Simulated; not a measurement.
# Sm, single point

The cell (3 atoms) is Sm as a measured crystal structure (space group R-3m). Source: COD entry 9014498; it may be a high-temperature, high-pressure or metastable form.

These are results of DFT, PBE, PAW, plane waves, scalar-relativistic, not measurements.

Input:

```yaml
crystal:
  lattice:
    - [1.81043698, 1.04525628, 8.74972834]
    - [-1.81043698, 1.04525628, 8.74972834]
    - [0.0, -2.09051256, 8.74972834]
  atoms:
    - { symbol: Sm, position: [0.0, 0.0, 0.0], spin: 5.0 }
    - { symbol: Sm, position: [0.22222, 0.22222, 0.22222], spin: -5.0 }
    - { symbol: Sm, position: [0.77778, 0.77778, 0.77778], spin: -5.0 }
magnetization:
  spin_polarized: true
hamiltonian:
  xc: pbe
  pseudopotentials: { kind: paw }
basis:
  ecutwfc: 420
kpoints:
  mp_grid: { grid: [9, 9, 9] }
scf:
  occupations: { method: fermi_dirac, width: 0.05 }
  lower_state_search: "off"
  algorithm: density_mixing
  max_iter: 100
  mixing: { algorithm: anderson, ndim: 1, beta: 0.05, preconditioner: none }
output:
  forces: true
  stress: true
```

Launched as:
```sh
dft run input.yaml --threads 2 --pin off --max-ram 5120MiB --backend cpu --events-out ev --progress --plain --runs-dir out
```

What the program printed (shortened):

```
basis.fft_grid_basis auto: the FFT boxes are laid along the combinations [[1, 0, -1], [0, 1, -1], [0, 0, 1]] of the cell's own vectors, 3.621, 3.621 and 8.996 Å long. The dense box has 25×25×64 points. Along the cell's own vectors, as sized, it would have 64×64×64, 6.55 times as many. [...]
band count auto-derived: 45, from the close of a first SCF at 38 (N_el = 48.0; filled up to band 24; 38 by the electrons, moments and atoms)
Pseudopotentials: kind: paw
Pseudopotential: Sm, paw, valence charge 16, recommended cutoff 420 eV (normal), Sm.paw
Functional definition: PBE
Crystal: 3 atoms, lattice volume = 99.346 Å³
Basis set: ecut = 420 eV, 1901 PW (Γ), FFT grids on a1−a3, a2−a3, a3, exchange–correlation on 50×50×128 points (8 copies of the dense FFT grid, shifted against one another)
Bands: 38, of which v1, the nominal top of the filled ones, is band 24 counted from 1 (23 counted from 0)
Symmetry: 12 space group operations
Space group: R-3m (ITA 166), of the structure as read, at distance tolerance 4.6e-5 Å
Magnetic group: BNS 166.97 (UNI 1327), of the structure as read, at distance tolerance 4.6e-5 Å
k-points: 85 of 729
Non-local potential: Sm, projectors of the file, l = 0: 3, l = 1: 2, l = 2: 2, l = 3: 3
Initial density: superposition of atomic densities (chi_scale 0.1, normalization cell)
Starting moments: Σ|m| = 15 μB on 3 of 3 sites
Initial wavefunctions: pseudopotential atomic-orbital guess
Functional: x = pbe(κ = 0.804, μ = 0.2195149727645171), c = pbe(β = 0.06672455060314922)
SCF iter   1: F=—  HF=-24729.088198 eV  |F-HF|=—  |Δ(HF+E_count)|=         —  Δρ=3.69e-1 (↑3.16e-1 ↓3.69e-1)  dr2=2.98e1  dr2_m=9.95e1  M=-7.347 μB ∫|m|=21.329 μB  β_m=1.00  ethr=3.10e-3  ⟨swp⟩=5.4  Hψ=22518  notcnv=0  defer=6
SCF iter   2: F=—  HF=-24689.658784 eV  |F-HF|=—  |Δ(HF+E_count)|=    3.94e1  Δρ=6.80e-2 (↑2.24e-2 ↓6.80e-2)  dr2=4.71e0  dr2_m=1.44e0  M=-7.672 μB ∫|m|=19.496 μB  β_m=0.05  ethr=3.10e-3  ⟨swp⟩=3.3  Hψ=17703  notcnv=0  defer=934
SCF iter   3: F=—  HF=-24693.939274 eV  |F-HF|=—  |Δ(HF+E_count)|=    4.28e0  Δρ=1.19e-1 (↑1.19e-1 ↓1.02e-1)  dr2=4.63e1  dr2_m=5.32e0  M=-3.680 μB ∫|m|=18.458 μB  β_m=0.05  ethr=3.10e-3  ⟨swp⟩=3.7  Hψ=10136  notcnv=0  defer=731
SCF iter   4: F=—  HF=-24703.556784 eV  |F-HF|=—  |Δ(HF+E_count)|=    9.62e0  Δρ=4.55e-1 (↑4.55e-1 ↓1.83e-1)  dr2=4.51e2  dr2_m=5.20e1  M=-13.902 μB ∫|m|=15.748 μB  β_m=0.05  ethr=3.10e-3  ⟨swp⟩=4.9  Hψ=20336  notcnv=0  defer=107
SCF iter   5: F=—  HF=-24749.891759 eV  |F-HF|=—  |Δ(HF+E_count)|=    4.63e1  Δρ=9.12e-1 (↑1.81e-1 ↓9.12e-1)  dr2=2.23e3  dr2_m=1.43e2  M=-0.486 μB ∫|m|=2.420 μB  β_m=0.05  ethr=3.10e-3  ⟨swp⟩=7.2  Hψ=27179  notcnv=0  defer=32
SCF iter   6: F=—  HF=-24796.693164 eV  |F-HF|=—  |Δ(HF+E_count)|=    4.68e1  Δρ=6.96e-1 (↑6.96e-1 ↓2.39e-1)  dr2=1.36e3  dr2_m=6.02e1  M=-6.457 μB ∫|m|=6.945 μB  β_m=0.05  ethr=3.10e-3  ⟨swp⟩=9.8  Hψ=35046  notcnv=0  defer=428
SCF iter   7: F=—  HF=-24708.705486 eV  |F-HF|=—  |Δ(HF+E_count)|=    8.80e1  Δρ=3.58e-1 (↑1.65e-1 ↓3.58e-1)  dr2=3.42e2  dr2_m=2.36e1  M=-1.054 μB ∫|m|=13.059 μB  β_m=0.05  ethr=3.10e-3  ⟨swp⟩=8.4  Hψ=30868  notcnv=0  defer=492
SCF iter   8: F=—  HF=-24737.072382 eV  |F-HF|=—  |Δ(HF+E_count)|=    2.84e1  Δρ=4.90e-1 (↑4.90e-1 ↓2.26e-1)  dr2=8.41e2  dr2_m=4.02e1  M=-11.548 μB ∫|m|=12.003 μB  β_m=0.05  ethr=3.10e-3  ⟨swp⟩=6.0  Hψ=23649  notcnv=4  defer=459
SCF iter   9: F=—  HF=-24760.437014 eV  |F-HF|=—  |Δ(HF+E_count)|=    2.34e1  Δρ=8.74e-1 (↑2.08e-1 ↓8.74e-1)  dr2=2.21e3  dr2_m=1.18e2  M=-0.549 μB ∫|m|=2.068 μB  β_m=0.05  ethr=3.10e-3  ⟨swp⟩=9.5  Hψ=34880  notcnv=0  defer=152
SCF iter  10: F=—  HF=-24803.594036 eV  |F-HF|=—  |Δ(HF+E_count)|=    4.32e1  Δρ=6.24e-1 (↑6.24e-1 ↓2.66e-1)  dr2=1.30e3  dr2_m=4.02e1  M=-7.202 μB ∫|m|=7.577 μB  β_m=0.05  ethr=3.10e-3  ⟨swp⟩=9.2  Hψ=34429  notcnv=5  defer=411
[... 78 iterations left out ...]
SCF iter  89: F=—  HF=-24800.505384 eV  |F-HF|=—  |Δ(HF+E_count)|=    6.68e1  Δρ=4.33e-1 (↑3.80e-1 ↓4.33e-1)  dr2=1.18e3  dr2_m=4.29e0  M=-7.538 μB ∫|m|=7.634 μB  β_m=0.10  ethr=3.10e-3  ⟨swp⟩=9.4  Hψ=31121  notcnv=1  defer=339
SCF iter  90: F=—  HF=-24750.627289 eV  |F-HF|=—  |Δ(HF+E_count)|=    4.99e1  Δρ=6.40e-1 (↑3.78e-1 ↓6.40e-1)  dr2=1.80e3  dr2_m=2.79e1  M=-0.562 μB ∫|m|=0.874 μB  β_m=0.06  ethr=3.10e-3  ⟨swp⟩=10.1  Hψ=37301  notcnv=0  defer=549
SCF iter  91: F=—  HF=-24829.424832 eV  |F-HF|=—  |Δ(HF+E_count)|=    7.88e1  Δρ=4.46e-1 (↑4.14e-1 ↓4.46e-1)  dr2=1.29e3  dr2_m=2.22e0  M=-6.702 μB ∫|m|=6.820 μB  β_m=0.15  ethr=3.10e-3  ⟨swp⟩=9.5  Hψ=35371  notcnv=0  defer=375
SCF iter  92: F=—  HF=-24731.944705 eV  |F-HF|=—  |Δ(HF+E_count)|=    9.75e1  Δρ=2.13e-1 (↑1.62e-1 ↓2.13e-1)  dr2=9.11e1  dr2_m=8.96e0  M=-5.179 μB ∫|m|=10.619 μB  β_m=0.20  ethr=3.10e-3  ⟨swp⟩=9.9  Hψ=33571  notcnv=0  defer=561
SCF iter  93: F=—  HF=-24727.577693 eV  |F-HF|=—  |Δ(HF+E_count)|=    4.37e0  Δρ=3.43e-1 (↑3.43e-1 ↓1.30e-1)  dr2=1.30e2  dr2_m=4.44e1  M=-2.682 μB ∫|m|=14.404 μB  β_m=0.10  ethr=3.10e-3  ⟨swp⟩=8.6  Hψ=27593  notcnv=0  defer=187
SCF iter  94: F=—  HF=-24747.444540 eV  |F-HF|=—  |Δ(HF+E_count)|=    1.99e1  Δρ=3.82e-1 (↑3.05e-1 ↓3.82e-1)  dr2=7.30e2  dr2_m=2.42e1  M=-11.223 μB ∫|m|=11.302 μB  β_m=0.05  ethr=3.10e-3  ⟨swp⟩=6.8  Hψ=22367  notcnv=1  defer=523
SCF iter  95: F=—  HF=-24794.536749 eV  |F-HF|=—  |Δ(HF+E_count)|=    4.71e1  Δρ=7.06e-1 (↑3.80e-1 ↓7.06e-1)  dr2=2.34e3  dr2_m=3.68e1  M=-0.357 μB ∫|m|=0.688 μB  β_m=0.05  ethr=3.10e-3  ⟨swp⟩=10.7  Hψ=41164  notcnv=0  defer=321
SCF iter  96: F=—  HF=-24820.385735 eV  |F-HF|=—  |Δ(HF+E_count)|=    2.58e1  Δρ=4.66e-1 (↑4.66e-1 ↓4.18e-1)  dr2=1.32e3  dr2_m=2.89e0  M=-6.216 μB ∫|m|=6.346 μB  β_m=0.20  ethr=3.10e-3  ⟨swp⟩=14.3  Hψ=110421  notcnv=0
SCF iter  97: F=—  HF=-24737.406451 eV  |F-HF|=—  |Δ(HF+E_count)|=    8.30e1  Δρ=6.15e-1 (↑3.51e-1 ↓6.15e-1)  dr2=1.46e3  dr2_m=2.76e1  M=-0.709 μB ∫|m|=1.715 μB  β_m=0.06  ethr=3.10e-3  ⟨swp⟩=14.0  Hψ=146114  notcnv=0
SCF iter  98: F=—  HF=-24826.220650 eV  |F-HF|=—  |Δ(HF+E_count)|=    8.88e1  Δρ=4.33e-1 (↑4.33e-1 ↓4.29e-1)  dr2=1.29e3  dr2_m=2.60e0  M=-6.699 μB ∫|m|=6.812 μB  β_m=0.15  ethr=3.10e-3  ⟨swp⟩=12.4  Hψ=110098  notcnv=0
Error: did not converge after 98 iterations: dr2 = 1.29e3 (threshold 1.00e-7), under the density mixer `anderson` [...]
```

Spin–orbit coupling is left out, so orbital moments of the f shell are missing. A semilocal functional without U tends to delocalise d and f electrons. The cell's symmetry can hold the f shell in a filling that isn't the lowest. Only one magnetic start was run, with no search, so the state need not be the lowest.

The run took 3.9 min on 2 threads of Intel(R) Xeon(R) Platinum 8488C (Sapphire Rapids) (shared host), peak memory 0.72 GiB.
